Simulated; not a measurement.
# MnPt3: equation of state with PBEsol

MnPt3:

```
Pt Mn
1.0
     3.90000    0.00000    0.00000
     0.00000    3.90000    0.00000
     0.00000    0.00000    3.90000
Pt Mn
3 1
Direct
  0.50000 0.50000 0.00000
  0.50000 0.00000 0.50000
  0.00000 0.50000 0.50000
  0.00000 0.00000 0.00000
```

```yaml
Program: an electronic-structure code
Task: equation of state
Functional: PBEsol
Potentials_or_basis: built-in PAW
Cutoff: 420 eV
Density_cutoff: 1680 eV
k_mesh: 7 × 7 × 7
Occupations: fermi-dirac, width 0.05 eV
Spin: collinear spin, ferromagnetic start
Starting_moments: "[0.0, 0.0, 0.0, 4.0] μB"
```

* Equilibrium volume: 14.53 Å³/atom
* Bulk modulus: 253 GPa
* Pressure derivative of the bulk modulus: 5.3

Energy against volume, from the lowest point:
```tsv
volume (Å³/atom)	energy (meV/atom)
13.940	20.60
14.237	4.88
14.533	0.00
14.830	4.66
15.126	17.73
15.423	38.18
15.720	65.12
```

All runs of the series together: 56 s on 2 threads of Intel(R) Xeon(R) Processor @ 2.70GHz (shared host).

Spin-orbit coupling is left out, which matters for the levels of Pt.
